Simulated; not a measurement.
ZnO with an O vacancy: Gradients around a point defect

Defect: an O vacancy, neutral cell, 47 atoms; a supercell of ZnO (wurtzite type, P6_3mc) built from a structure deposited in the COD, with all atoms left at the host's positions.

```xyz
47
Lattice="6.4986 0.0000 0.0000 -4.8740 8.4419 0.0000 0.0000 0.0000 10.4114" Properties=species:S:1:pos:R:3 pbc="T T T"
Zn    0.0000    1.8760    2.6029
Zn    0.0000    1.8760    7.8086
Zn   -1.6247    4.6900    2.6029
Zn   -1.6247    4.6900    7.8086
Zn   -3.2493    7.5040    2.6029
Zn   -3.2493    7.5040    7.8086
Zn    3.2493    1.8760    2.6029
Zn    3.2493    1.8760    7.8086
Zn    1.6247    4.6900    2.6029
Zn    1.6247    4.6900    7.8086
Zn    0.0000    7.5040    2.6029
Zn    0.0000    7.5040    7.8086
Zn    1.6247    0.9380    0.0000
Zn    1.6247    0.9380    5.2057
Zn    0.0000    3.7520    0.0000
Zn    0.0000    3.7520    5.2057
Zn   -1.6247    6.5660    0.0000
Zn   -1.6247    6.5660    5.2057
Zn    4.8740    0.9380    0.0000
Zn    4.8740    0.9380    5.2057
Zn    3.2493    3.7520    0.0000
Zn    3.2493    3.7520    5.2057
Zn    1.6247    6.5660    0.0000
Zn    1.6247    6.5660    5.2057
O     1.6247    0.9380    7.1787
O     0.0000    3.7520    1.9730
O     0.0000    3.7520    7.1787
O    -1.6247    6.5660    1.9730
O    -1.6247    6.5660    7.1787
O     4.8740    0.9380    1.9730
O     4.8740    0.9380    7.1787
O     3.2493    3.7520    1.9730
O     3.2493    3.7520    7.1787
O     1.6247    6.5660    1.9730
O     1.6247    6.5660    7.1787
O     0.0000    1.8760    4.5759
O     0.0000    1.8760    9.7816
O    -1.6247    4.6900    4.5759
O    -1.6247    4.6900    9.7816
O    -3.2493    7.5040    4.5759
O    -3.2493    7.5040    9.7816
O     3.2493    1.8760    4.5759
O     3.2493    1.8760    9.7816
O     1.6247    4.6900    4.5759
O     1.6247    4.6900    9.7816
O     0.0000    7.5040    4.5759
O     0.0000    7.5040    9.7816
```

Atoms are numbered from 1 in the order listed; like atoms form one site, named after its first atom.

The vacancy sits at fractional position (0.3333, 0.1111, 0.1895).

Level of theory: DFT, PBE, plane waves and PAW, scalar-relativistic, collinear spin, 420 eV cutoff, Γ-centred 3×2×2 k-points, Fermi–Dirac smearing 0.01 eV. Start moments as typed (μB): 0.5 0 0 0 0.5 0 0.5 0 0 0 0 0 0.5 0 0 0 0 0 0 0 0 0 0 0 0 0 0 0 0 0 0 0 0 0 0 0 0 0 0 0 0 0 0 0 0 0 0 by atom.

C_Q = eQV_zz/h, which is 24.18 MHz for Q = 1 b and V_zz = 10²¹ V/m²; η = (V_xx − V_yy)/V_zz.

Moments used: Q(67Zn) = 122.0 mb; Q(17O) = -25.58 mb.

The last gradient column comes from a run on the pure host: its own cell of 4 atoms at the same lattice, PBE, 12×12×7 k-points, atoms as given. Small differences can come from the two k-meshes. Its pressure is 5 GPa.

Problem. List the sites by distance from the defect with their parameters.

Solution. The start moments die out, and the cell ends without spin.

```
site  atoms alike  distance (Å)  V_zz (10²¹ V/m²)     η  C_Q (MHz)  V_zz (η) in the pure host
Zn13            1          1.97              7.15  0.00       21.1               0.095 (0.00)
 Zn5            1          1.98              6.71  0.01       19.8               0.095 (0.00)
 Zn7            1          1.98              6.67  0.02       19.7               0.095 (0.00)
 Zn1            1          1.98              6.66  0.02       19.7               0.095 (0.00)
 O40            1          3.21              0.45  0.15     -0.278               -0.18 (0.00)
 O41            1          3.21              0.57  0.34     -0.351               -0.18 (0.00)
 O31            1          6.14             -0.21  0.30      0.129               -0.18 (0.00)
 Zn4            1          6.75              0.14  0.06      0.411               0.095 (0.00)
```

The nearest sites are listed, then the nearest (where missing) and the farthest of each element: 8 of 47 sites, with |V_zz| up to 0.94 on the others.

Against the pure host, among the host's own atoms, the gradient tensor moves most on Zn13 at 1.97 Å, by 7.05 along its most changed direction (V_zz from 0.095 to 7.15); on Zn4, the farthest listed (6.75 Å), it moves by 0.04. On Zn5, Zn7, Zn1 and O41 the largest value lies along another axis than in the host, so the two V_zz can't be compared directly.

The defect repeats with the cell of 47 atoms, so it feels its images. O31 and Zn4 lie about as near to a second image as to the first, so V_zz and η there (zeros too) aren't those beside a lone defect. The shape of the repeated cell lowers the symmetry of the defect's site from 3m to 1, so η and the spread among like neighbours partly reflect the cell. With a gap of 0.8 eV on this mesh, small gradients can still move by 0.1 × 10²¹ V/m² or more as the k-mesh gets denser.  The neighbours have not yet relaxed around the defect (largest force 0.87 eV/Å), and relaxing can change the values around it severalfold.

The run took 80 s of wall time (5 min of CPU time) and 3.8 GiB at its peak, on 4 threads of Intel Xeon 6975P-C (Granite Rapids) (x86_64; 8 cores open to the job, memory cap 10.0 GiB, no GPU), a shared host with a load of 0.4 a core.
